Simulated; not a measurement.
Relaxed (111) slab cut from MoW (space group Cmmm (No. 65)); the slab's formula is MoW, its outer planes MoW (top) and MoW (bottom):

```xyz
10
Lattice="2.7481 0.0000 0.0000 -0.9165 5.1801 0.0000 0.0000 0.0000 23.9738" Properties=species:S:1:pos:R:3 pbc="T T T"
Mo    0.0030    3.8866    7.5792
W     1.8229    1.2950    7.5937
Mo    0.9179    2.5888    9.7323
W    -0.9193    5.1759    9.7378
Mo    1.8331    1.2928   11.9869
W     0.0008    3.8829   11.9869
Mo   -0.9164    5.1769   14.2415
W     0.9208    2.5899   14.2360
Mo   -0.0015    3.8792   16.3947
W     1.8433    1.2907   16.3802
```

Level of theory: DFT PBE, scalar-relativistic, plane waves, PAW. Cutoff 420 eV; k points 13×7×1 on the computed 10-atom cell (Γ-centred); Gaussian smearing, width 0.10 eV; no spin polarisation. A dipole correction removes the field between periodic images along c.

The potential is the smooth part; its values at the atoms depend on the PAW datasets.

**Question.** How does the plane-averaged electrostatic potential energy of an electron run along c, counted from the Fermi level?

**Answer.** (z (Å), V (eV)): (2.66, 4.64), (2.96, 4.64), (3.26, 4.64), (3.55, 4.64), (3.85, 4.63), (4.14, 4.63), (4.44, 4.61), (4.74, 4.57), (5.03, 4.50), (5.33, 4.34), (5.62, 4.03), (5.92, 3.40), (6.22, 2.14), (6.51, -0.38), (6.81, -5.99), (7.10, -14.50), (7.40, -21.05), (7.70, -21.90), (7.99, -16.68), (8.29, -8.54), (8.58, -3.45), (8.88, -5.22), (9.18, -12.73), (9.47, -20.25), (9.77, -22.80), (10.06, -18.90), (10.36, -10.76), (10.66, -3.80), (10.95, -2.60), (11.25, -7.50), (11.54, -15.91), (11.84, -21.91), (12.13, -21.91), (12.43, -15.91), (12.73, -7.50), (13.02, -2.60), (13.32, -3.80), (13.61, -10.76), (13.91, -18.90), (14.21, -22.80), (14.50, -20.25), (14.80, -12.73), (15.09, -5.22), (15.39, -3.45), (15.69, -8.54), (15.98, -16.68), (16.28, -21.90), (16.57, -21.05), (16.87, -14.50), (17.17, -5.99), (17.46, -0.38), (17.76, 2.14), (18.05, 3.40), (18.35, 4.03), (18.65, 4.34), (18.94, 4.50), (19.24, 4.57), (19.53, 4.61), (19.83, 4.63), (20.13, 4.63), (20.42, 4.64), (20.72, 4.64), (21.01, 4.64), (21.31, 4.64)

The vacuum level lies 4.64 eV above the Fermi level.

Spin-orbit coupling is left out, which matters for the bands of heavy elements.

Wall time of the runs: PBE cell relaxation (2 atoms), 1.8 min; PBE relaxation (10 atoms), 8.7 min. They ran on one thread (processor not recorded). Launch command of the longer: `dft run input.yaml --threads 1 --pin off --max-ram 3072MiB --backend cpu --events-out ev --progress --plain --runs-dir out`. The times give a sense of scale, and aren't a controlled comparison. The program was a development build.
